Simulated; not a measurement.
Write a Python script for the Python package of the program (0.2.0) that makes a calculation of the elastic constants of SnPbO3, space group Pm-3m. Level of theory (first run): PBEsol, PAW, the default cutoff (420 eV here), 6×6×6 k-points, Fermi-Dirac smearing of 0.02 eV.

```yaml
crystal:
  lattice:
    - [4.12767, 0.00000, 0.00000]
    - [0.00000, 4.12767, 0.00000]
    - [0.00000, 0.00000, 4.12767]
  atoms:
    - { symbol: Sn, position: [0.50000, 0.50000, 0.50000] }
    - { symbol: Pb, position: [0.00000, 0.00000, 0.00000] }
    - { symbol: O, position: [0.50000, 0.50000, 0.00000] }
    - { symbol: O, position: [0.50000, 0.00000, 0.50000] }
    - { symbol: O, position: [0.00000, 0.50000, 0.50000] }
```

`elastic.py`
```python
"""Stiffness tensor and moduli of SnPbO3."""

from dataclasses import replace

import dft as az
import numpy as np

structure = (
    az.Lattice.of((4.127671, 0.0, 0.0), (0.0, 4.127671, 0.0), (0.0, 0.0, 4.127671))
    .atom("Sn", (0.5, 0.5, 0.5))
    .atom("Pb", (0.0, 0.0, 0.0))
    .atom("O", (0.5, 0.5, 0.0))
    .atom("O", (0.5, 0.0, 0.5))
    .atom("O", (0.0, 0.5, 0.5))
)

calc = structure.calculation()
calc = calc.functional("PBEsol")
calc = calc.pseudopotentials("paw")
calc = calc.occupations("fermi_dirac", width=0.02).kpoints(6, 6, 6)
# relax, then strain
rest = calc.relax(cell=True).run(threads=1).lattice
relaxed = az.Crystal(lattice=az.Lattice.of(rest.cell_ang))
for site in rest.sites:
    relaxed = relaxed.atom(site.symbol, site.position_frac)
calc = replace(calc, crystal=relaxed)
print("relaxed volume {:.3f} A^3".format(abs(np.linalg.det(rest.cell_ang))))
res = calc.elastic("relaxed_ion").run(threads=1)
elastic = res.elastic

print("C_ij (GPa), Voigt order xx yy zz yz xz xy")
for row in elastic.c_gpa:
    print(" ".join(f"{value:8.1f}" for value in row))
print("smallest eigenvalue of C:", round(elastic.stability.min_eigenvalue_gpa, 1), "GPa; stable:", elastic.stability.stable)
# averaged moduli need a positive definite tensor
if elastic.stability.min_eigenvalue_gpa > 0:
    m = elastic.moduli
    print(f"K = {m.k_hill_gpa:.1f}, G = {m.g_hill_gpa:.1f}, E = {m.youngs_gpa:.1f} GPa, Poisson ratio {m.poisson:.3f}, K/G = {m.k_hill_gpa / m.g_hill_gpa:.2f}")
    S = np.linalg.inv(elastic.c_gpa)
    print("Young modulus along x, y, z (GPa):", np.round(1 / np.diag(S)[:3], 1))
    print("linear compressibility along x, y, z (1/TPa):", np.round(1000 * S[:3, :3].sum(axis=1), 2))
```

```console
$ python elastic.py
DeckWarning: basis.ecutwfc = 420 eV, auto-derived from the records' recommended cutoffs: set by Sn (normal level)
relaxed volume 67.538 A^3
C_ij (GPa), Voigt order xx yy zz yz xz xy
   295.0     97.7     97.7     -0.0      0.0     -0.0
    97.7    295.0     97.7     -0.0      0.0     -0.0
    97.7     97.7    295.0     -0.0      0.0     -0.0
     0.0     -0.0     -0.0     79.8      0.0     -0.0
    -0.0     -0.0     -0.0      0.0     79.8      0.0
     0.0      0.0      0.0      0.0      0.0     79.8
smallest eigenvalue of C: 79.8 GPa; stable: True
K = 163.4, G = 86.9, E = 221.4 GPa, Poisson ratio 0.274, K/G = 1.88
Young modulus along x, y, z (GPa): [246.4 246.4 246.4]
linear compressibility along x, y, z (1/TPa): [2.04 2.04 2.04]
```
(Warnings from the package without file and line.)

What to keep in mind:
- A positive definite tensor excludes instabilities under uniform strain alone; phonons elsewhere in the zone can still be imaginary.
- Spin-orbit coupling, which matters for elements this heavy, is left out.
- This cell is a computed structure, which may not be the phase found in nature.
- The constants belong to the cell that was strained; where it wasn't relaxed first it may be under stress.
- Timing: 66 s on 1 thread of Arm Neoverse V1, with other jobs on the host, peak memory 0.5 GiB.

(A comment or docstring line of the script was reworded after the run, the code is as it ran; lines on the test bed's own set-up are left out of the output.)
